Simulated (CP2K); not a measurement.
HfO2:

```
Hf O
1.0
     3.61685    0.00000    0.00000
     1.80843    3.13229    0.00000
     1.80843    1.04410    2.95315
Hf O
1 2
Cartesian
  0.0000 0.0000 0.0000
  5.4253 3.1323 2.2149
  1.8084 1.0441 0.7383
```

Measurements of this composition are mostly on another form, of space group No. 14.

Base run:

- Program: CP2K 2026.2
- Functional: PBE
- Potentials or basis: GTH_POTENTIALS Hf GTH-PBE-q12, O GTH-PBE-q6; DZVP-MOLOPT-SR-GTH basis
- Density cutoff: 8163 eV
- k mesh: 7 × 7 × 7
- Occupations: fermi-dirac, width 0.05 eV
- Spin: no spin polarisation

Its results: band gap on the k mesh 3.97 eV, indirect (least direct gap 4.28 eV).

**Question.** The run is repeated on the same cell with these changes: hubbard terms from none to Hf d U = 6.0 eV. What comes out?

**Answer.** Band gap on the k mesh 5.53 eV, indirect (least direct gap 5.76 eV).

The U term pushes filled and empty states of the shell apart.

Caveats: spin-orbit coupling is left out, which moves the levels of the heavy elements; an odd mesh through Γ misses points on the zone boundary, where band edges often lie; the basis of atomic orbitals isn't converged, which shifts pressures, moduli and gaps; this program's U acts on Mulliken populations of all basis functions of the shell, so it isn't the U of plane-wave codes (some runs); energies scatter by some meV and the pressure isn't listed (some runs); the run breaks the cell's symmetry a little (some runs).

Wall time of the runs with 3 atoms in the input: PBE single point, 45 s; PBE+U single point, 47 s. They ran on one thread of Arm Neoverse V2. Launch command: `OMP_NUM_THREADS=1 cp2k.psmp -i hfo2_scf.inp -o hfo2_scf.out`. The times give a sense of scale, and aren't a controlled comparison. The hosts were shared with other jobs.
